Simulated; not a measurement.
Two states of CrCdF₆

```xyz
8
Lattice="2.6104 1.5071 4.7654 -2.6104 1.5071 4.7654 0.0000 -3.0142 4.7654" Properties=species:S:1:pos:R:3 pbc="T T T"
Cd    0.0000    0.0000    7.1481
Cr    0.0000    0.0000    0.0000
F    -1.0703   -1.5071    8.4586
F     1.8403   -0.1733    8.4586
F    -0.7701    1.6804    8.4586
F     1.0703    1.5071    5.8376
F    -1.8403    0.1733    5.8376
F     0.7701   -1.6804    5.8376
```

Level: r2SCAN; 500 eV; 4×4×4 Γ-centred mesh; fermi-dirac occupations (width 0.1 eV); the program, fixed geometry.

State A: no moments (no spin polarisation). State B: Cr2 up (collinear spin).

Q: Which state is lower, and how do they differ?

A: State B is lower by 206.7 meV an atom at zero smearing; in free energy at this smearing B lies -185.0 meV an atom from A.

| state | free energy (meV/atom) | largest moment in a small sphere (μB) | net moment (μB/cell) | gap on mesh (eV) | pressure (GPa) | largest force (eV/Å) |
| --- | --- | --- | --- | --- | --- | --- |
| A | 185.0 | 0.00 | 0.00 | metal | -8.0 | 0.98 |
| B | 0.0 | 1.69 | 2.00 | 0.66 | -7.4 | 0.89 |

Origin: a database entry at a rescaled volume. Caveats: the Fermi level lies in a narrow band between gaps, which spin or distortion may split; the k mesh is coarse if the cell is a metal.

Of two timed runs behind this (inputs of 8 atoms), the shorter took 69 s of wall time and the longer 2 min, on one thread (processor not recorded). The program was a development build.
